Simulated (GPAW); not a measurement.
SiO2:

```
CELL_PARAMETERS angstrom
3.97557 2.29530 2.61654
-3.97557 2.29530 2.61654
0.00000 -4.59060 2.61654
ATOMIC_POSITIONS crystal
Si 0.28433 0.50000 0.71567
Si 0.50000 0.71567 0.28433
Si 0.71567 0.28433 0.50000
O 0.33352 0.66648 0.00000
O 0.66648 0.00000 0.33352
O 0.00000 0.33352 0.66648
O 0.69051 0.50000 0.30949
O 0.50000 0.30949 0.69051
O 0.30949 0.69051 0.50000
```

The cell comes from a database or a generator and needn't be the stable form of this composition.

```yaml
Program: GPAW 26.7.0
Task: relaxation of cell and atoms
Functional: PBEsol
Potentials_or_basis: PAW data sets generated in the run's folder for this functional
Cutoff: 800 eV
Basis: pw
k_mesh: 3 × 3 × 3
Occupations: fermi-dirac, width 0.05 eV
Spin: no spin polarisation
```

At the start: pressure 4.8 GPa; volume 15.92 Å³/atom.

Question: How do energy, volume and symmetry change on relaxing?

Answer: Over 13 steps the energy falls by 8.0 meV/atom and the volume is 16.28 Å³/atom (+2.3 %); space group R32 (No. 155, to 0.05 Å).

The path:
```
step  energy change (eV)  largest force (eV/Å)  pressure (GPa)  volume (Å³)
   1              0.0000                0.5627            4.78       143.26
   2             -0.0281                0.3956            3.81       143.58
   3             -0.0602                0.1123            1.30       144.51
   4             -0.0620                0.1153            1.03       144.67
   5             -0.0664                0.1152            0.41       145.20
   6             -0.0680                0.0781            0.23       145.49
   7             -0.0688                0.0576            0.24       145.64
   8             -0.0691                0.0569            0.28       145.71
   9             -0.0699                0.0558            0.32       145.86
  10             -0.0708                0.0655            0.29       146.14
  11             -0.0715                0.0463            0.16       146.42
  12             -0.0717                0.0117            0.06       146.52
  13             -0.0718                0.0050            0.03       146.52
```

Final structure:
```
CELL_PARAMETERS angstrom
4.00207 2.31060 2.64084
-4.00207 2.31060 2.64084
0.00000 -4.62120 2.64084
ATOMIC_POSITIONS crystal
Si 0.28458 0.50000 0.71542
Si 0.50000 0.71542 0.28458
Si 0.71542 0.28458 0.50000
O 0.33187 0.66813 0.00000
O 0.66813 0.00000 0.33187
O 0.00000 0.33187 0.66813
O 0.69245 0.50000 0.30755
O 0.50000 0.30755 0.69245
O 0.30755 0.69245 0.50000
```

Caveat: the k mesh is coarse; the real-space grid changes only in steps as the cell moves.

The PBEsol cell relaxation behind this (9 atoms in its input) needed 8.6 min on one thread of Arm Neoverse V1. The host was shared with other jobs.
